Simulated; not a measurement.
A plane-wave DFT run (scalar-relativistic PAW potentials unless the input names others): input and command.

```yaml
crystal:
  lattice:
    - [3.2761977891, 0.0, 0.0]
    - [-1.6380988945, 2.8372705132, 0.0]
    - [0.0, 0.0, 39.4467184635]
  atoms:
    - { symbol: Se, position: [0.3333333333, 0.6666666667, 0.215480535] }
    - { symbol: Mo, position: [0.6666666667, 0.3333333333, 0.2579310109] }
    - { symbol: Se, position: [0.3333333333, 0.6666666667, 0.3003814867] }
    - { symbol: Se, position: [0.6666666667, 0.3333333333, 0.3768598611] }
    - { symbol: Mo, position: [0.3333333333, 0.6666666667, 0.419310337] }
    - { symbol: Se, position: [0.6666666667, 0.3333333333, 0.4617608128] }
    - { symbol: Se, position: [0.3333333333, 0.6666666667, 0.5382391872] }
    - { symbol: Mo, position: [0.6666666667, 0.3333333333, 0.580689663] }
    - { symbol: Se, position: [0.3333333333, 0.6666666667, 0.6231401389] }
    - { symbol: Se, position: [0.6666666667, 0.3333333333, 0.6996185133] }
    - { symbol: Mo, position: [0.3333333333, 0.6666666667, 0.7420689891] }
    - { symbol: Se, position: [0.6666666667, 0.3333333333, 0.784519465] }
basis:
  ecutwfc: 420
kpoints:
  mp_grid: { grid: [0, 9, 1] }
hamiltonian:
  xc: pbe
  dispersion: d3bj
scf:
  occupations: { method: gaussian, width: 0.05 }
  max_iter: 60
output:
  forces: true
  eigenvalues: true
relax:
  adjacent_minimum: "off"
  f_tol: 0.03
  max_steps: 70
  constraints: [{ sites: [0, 1, 2, 3, 4, 5] }]
efield:
  axis: 3
  dipole_correction: true
  ramp_width: 0.04
```

```bash
dft run input.yaml --threads 4 --pin off --max-ram 10240MiB --backend cpu --events-out ev --progress --plain --runs-dir out
```

Q: What will the program do with this input?

A: The program refuses it, because of a mesh with a zero (kpoints.mp_grid.grid: [9, 9, 1] → [0, 9, 1]). With the sound run's settings it is accepted.

Abridged log:
```
Error: invalid value for `kpoints.mp_grid.grid`: each dimension must be in 1..=255
```